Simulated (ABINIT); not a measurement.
# TiBr2 (P-3m1) in ABINIT: optical spectrum with PBEsol

Aim: the optical spectrum of TiBr2 with PBEsol.

Program: ABINIT 10.8.3 (patched build). These are calculated values, not measurements. Logs are shortened: lines on timing, memory, paths and dates and some standing lists are left out, and cuts for length are marked. The log counts tension as positive stress, the text compression.

### 1 The structure

The structure is trigonal, space group P-3m1 (No. 164). Conventional cell: a = 3.629 Å, b = 3.629 Å, c = 6.492 Å, α = 90.00°, β = 90.00°, γ = 120.00°. Br (site symmetry 3m) has 3 Ti at 2.65 Å as nearest neighbours. Around Ti (site symmetry -3m) lie 6 Br at 2.65 Å.

### 2 Optical spectrum, PBEsol

File run.abi:

```
# Datasets
ndtset 3

# Pseudopotentials
pp_dirpath "./"
pseudos "Br.upf, Ti.upf"

# Structure
acell 3.629 3.629 6.492 Angstrom
rprim
     1.0000000000     0.0000000000     0.0000000000
    -0.5000000000     0.8660254038     0.0000000000
     0.0000000000     0.0000000000     1.0000000000
ntypat 2
znucl 35 22
natom 3
typat 1 1 2
xred
            2/3            1/3            3/4
            1/3            2/3            1/4
            0.0            0.0            0.0

# Plane-wave basis
ecut 38.0

# k points
ngkpt 8 8 4
nshiftk 1
shiftk 0.0 0.0 0.5
istwfk *1

# Exchange and correlation
ixc -116133

# Bands and occupations
occopt 3
tsmear 0.05 eV

# SCF cycle
nstep 80

# Output
iomode 3
prteig 0
prtebands 0

# Dataset 1: ground state
nband1 17
tolvrs1 1.0e-12
prtden1 1
prtwf1 0
kptopt1 1

# Dataset 2: empty bands at fixed density
iscf2 -3
getden2 1
nband2 23
nbdbuf2 4
tolwfr2 1.0e-12
nstep2 120
prtden2 0
kptopt2 1

# Dataset 3: wave functions and velocity matrix elements in the full zone
optdriver3 8
wfk_task3 "wfk_optics_fullbz"
getwfk3 2
nband3 19
kptopt3 1
prtevk3 1
inclvkb3 2
```

File optic.abi:

```
&FILES
 ddkfile_1 = 'runo_DS3_1_EVK.nc',
 ddkfile_2 = 'runo_DS3_2_EVK.nc',
 ddkfile_3 = 'runo_DS3_3_EVK.nc',
 wfkfile = 'runo_DS3_WFK.nc'
/
&PARAMETERS
 broadening = 0.003675,
 domega = 0.002,
 maxomega = 0.8,
 scissor = 0.000000,
 tolerance = 0.002
/
&COMPUTATIONS
 num_lin_comp = 2,
 lin_comp = 11,33,
 num_nonlin_comp = 0
/
```

Potentials or basis: PseudoDojo NC SR PBEsol v0.4.1 standard.

Command:

```bash
abinit run.abi > log 2>&1
optic optic.abi > optic.log 2>&1
```

run.abo:

```text
.Version 10.8.3 of ABINIT
 DATASET    1 : space group P-3 m 1 (#164); Bravais hP (primitive hexag.)
================================================================================
 Values of the parameters that define the memory need for DATASET  1.
     intxc =       0    ionmov =       0      iscf =       7    lmnmax =       6
     lnmax =       6     mgfft =      72  mpssoang =       3    mqgrid =    3405
     natom =       3  nloc_mem =       1    nspden =       1   nspinor =       1
    nsppol =       1      nsym =      12    n1xccc =    2501    ntypat =       2
    occopt =       3   xclevel =       2
       mpw =        5638          nfft =      115200          nkpt =          30
================================================================================
================================================================================
[... 13 lines left out ...]
 DATASET    3 : space group P-3 m 1 (#164); Bravais hP (primitive hexag.)
================================================================================
 Values of the parameters that define the memory need for DATASET  3.
     intxc =       0    ionmov =       0      iscf =       7    lmnmax =       6
     lnmax =       6     mgfft =      72  mpssoang =       3    mqgrid =    3405
     natom =       3  nloc_mem =       1    nspden =       1   nspinor =       1
    nsppol =       1      nsym =      12    n1xccc =    2501    ntypat =       2
    occopt =       3   xclevel =       2
       mpw =        5638          nfft =      115200          nkpt =          30
================================================================================
================================================================================

--------------------------------------------------------------------------------
------------- Echo of variables that govern the present computation ------------
--------------------------------------------------------------------------------
 -outvars: echo values of preprocessed input variables --------
            acell      6.8578161109E+00  6.8578161109E+00  1.2268102009E+01 Bohr
              amu      7.99040000E+01  4.78800000E+01
             ecut      3.80000000E+01 Hartree
           getden1          0
           getden2          1
           getden3          0
           getwfk1          0
           getwfk2          0
           getwfk3          2
             iscf1          7
             iscf2         -3
             iscf3          7
              ixc     -116133
           jdtset        1    2    3
         kptrlatt        8    0    0      0    8    0      0    0    4
          kptrlen      4.90724080E+01
            natom           3
            nband1         17
            nband2         23
            nband3         19
           nbdbuf1          0
           nbdbuf2          4
           nbdbuf3          0
           ndtset           3
            ngfft          40      40      72
             nkpt          30
            nstep1         80
            nstep2        120
[... 325 lines left out ...]
      occupation numbers for kpt#   1
   2.00000    2.00000    2.00000    2.00000    2.00000    2.00000    2.00000    2.00000
   2.00000    2.00000    2.00000    2.00000    1.95262    1.70445    1.70445    0.00000
   0.00000    0.00000    0.00000    0.00000    0.00000    0.00000    0.00000
 prteigrs : prtvol=0 or 1, do not print more k-points.

--- !EnergyTerms
iteration_state     : {dtset: 2, }
comment             : Components of total free energy in Hartree
kinetic             :  3.24564647554503E+01
hartree             :  2.68085099985592E+01
xc                  : -1.89517276035937E+01
Ewald energy        : -5.32156510714179E+01
psp_core            :  1.90800354742738E+00
local_psp           : -8.46160079772104E+01
non_local_psp       :  4.76262641224977E+00
internal            : -9.08477819385353E+01
'-kT*entropy'       : -1.07393467317515E-03
total_energy        : -9.08488558732085E+01
...

--- !EnergyTermsDC
iteration_state     : {dtset: 2, }
comment             : '"Double-counting" decomposition of free energy'
band_energy         : -1.08140461030433E+01
Ewald energy        : -5.32156510714179E+01
psp_core            :  1.90800354742738E+00
xc_dc               : -2.87260875627699E+01
internal            : -9.08477811898037E+01
'-kT*entropy'       : -1.07393467317515E-03
total_energy_dc     : -9.08488551244768E+01
...

================================================================================
== DATASET  3 ==================================================================

--- !DatasetInfo
iteration_state: {dtset: 3, }
dimensions: {natom: 3, nkpt: 30, mband: 19, nsppol: 1, nspinor: 1, nspden: 1, mpw: 5638, }
cutoff_energies: {ecut:  38.0, pawecutdg:  -1.0, }
electrons: {nelect:   2.60000000E+01, charge:   0.00000000E+00, occopt:   3.00000000E+00, tsmear:   1.83746611E-03, }
meta: {optdriver: 8, wfk_task: 7, }
...

 mkfilename : getwfk/=0, take file _WFK from output of DATASET   2.

--------------------------------------------------------------------------------

 Computation of velocity matrix elements (DDK)

 Parameters extracted from the Abinit header:
    ecut:     38.0
    nkpt:    256
    mband:   23
    nsppol:  1
    nspinor: 1
    useylm:  0
    inclvkb: 2
    bmin: 1, bmax: 23
    Computing diagonal and off-diagonal matrix elements
    Between band index bmin: 1, bmax: 23

== END DATASET(S) ==============================================================
================================================================================

 -outvars: echo values of variables after computation  --------
            acell      6.8578161109E+00  6.8578161109E+00  1.2268102009E+01 Bohr
           etotal1    -9.0848855124E+01
           etotal2    -9.0848855124E+01
           etotal3     0.0000000000E+00
            fcart1     1.8323147639E-28 -1.3601409713E-28  6.5243144372E-03
                      -2.0940740159E-28  1.8135212951E-28 -6.5243144372E-03
                       2.6175925198E-29 -4.5338032378E-29 -0.0000000000E+00
            fcart3     0.0000000000E+00  0.0000000000E+00  0.0000000000E+00
                       0.0000000000E+00  0.0000000000E+00  0.0000000000E+00
                       0.0000000000E+00  0.0000000000E+00  0.0000000000E+00
            rprim      1.0000000000E+00  0.0000000000E+00  0.0000000000E+00
                      -5.0000000000E-01  8.6602540380E-01  0.0000000000E+00
                       0.0000000000E+00  0.0000000000E+00  1.0000000000E+00
           strten1     1.7696592910E-04  1.7696592896E-04  6.8900892420E-05
                       0.0000000000E+00  0.0000000000E+00  0.0000000000E+00
           strten3     0.0000000000E+00  0.0000000000E+00  0.0000000000E+00
                       0.0000000000E+00  0.0000000000E+00  0.0000000000E+00
           xangst      1.8145000000E+00  1.0476020635E+00  4.8690000000E+00
                       1.1183973828E-17  2.0952041269E+00  1.6230000000E+00
                       0.0000000000E+00  0.0000000000E+00  0.0000000000E+00
             xred      6.6666666667E-01  3.3333333333E-01  7.5000000000E-01
                       3.3333333333E-01  6.6666666667E-01  2.5000000000E-01
                       0.0000000000E+00  0.0000000000E+00  0.0000000000E+00
 Calculation completed.
```

optic_0001_0001-linopt.out:

```text
#calculated the component:  1  1  of dielectric function
 #broadening:    0.000000E+00    3.675000E-03
 #scissors shift:    0.000000E+00
 #energy window:    6.643683E+01eV    2.441509E+00Ha
 # Energy(eV)         Im(eps(w))
    2.721139E-01    6.131616E+01
    8.163416E-01    3.760207E+00
    1.360569E+00    2.185992E+00
    1.904797E+00    1.011906E+00
    2.449025E+00    4.722319E-01
    2.993252E+00    4.624091E-01
[... 32 lines left out ...]
    2.095277E+01    1.299190E-02
    2.149700E+01    1.078943E-02
[... 169 lines left out ...]
    1.904797E+00    6.765920E-02
    2.449025E+00    9.408097E-02
    2.993252E+00    1.350671E-01
[... 32 lines left out ...]
    2.095277E+01    3.603183E-02
    2.149700E+01    2.935844E-02
 # Energy(eV)         absorption coeff (in 10^6 m-1) = omega Im(eps) / c n(eps)
    1.632683E-01    1.689448E+01
    7.074960E-01    2.066123E+01
    1.251724E+00    1.417344E+01
    1.795951E+00    5.995024E+00
    2.340179E+00    3.043335E+00
    2.884407E+00    2.732084E+00
[... 32 lines left out ...]
    2.084392E+01    1.742382E+00
    2.138815E+01    1.881647E+00
```

It took 4.4 min on 1 thread of Arm Neoverse V2, shared host; peak memory 0.59 GiB.

What came out:

- Free energy: -2472.1233 eV
- Pressure: -4.1 GPa
- Largest force: 0.335 eV/Å

Forces on the atoms (eV/Å):
```
Br   0.000  0.000  0.335
Br   0.000  0.000 -0.335
Ti   0.000  0.000  0.000
```

Dielectric function (mean over the directions given):
```tsv
energy (eV)	real part	imaginary part
0.33	-25.01	26.44
1.31	1.76	2.16
2.29	3.73	0.44
3.37	5.44	0.61
4.35	7.85	2.06
5.44	4.30	7.76
6.42	0.90	5.50
7.51	2.07	2.91
8.49	1.82	4.54
9.58	-0.77	3.09
10.56	0.48	3.04
11.65	-0.34	3.35
12.63	-1.77	2.16
13.71	-1.85	0.92
14.69	-0.94	0.28
15.78	-0.40	0.05
16.76	-0.07	0.07
17.85	0.05	0.06
18.83	0.21	0.02
19.92	0.36	0.01
```

Caveat: the intraband (Drude) term is left out; spectra need much finer meshes, so this one isn't converged; independent-particle spectra lack excitons; the cell's inner coordinates are idealised or old, which leaves forces on the atoms; this functional lacks dispersion, which binds the layers, so the pressure and a relaxed spacing across them are unreliable.
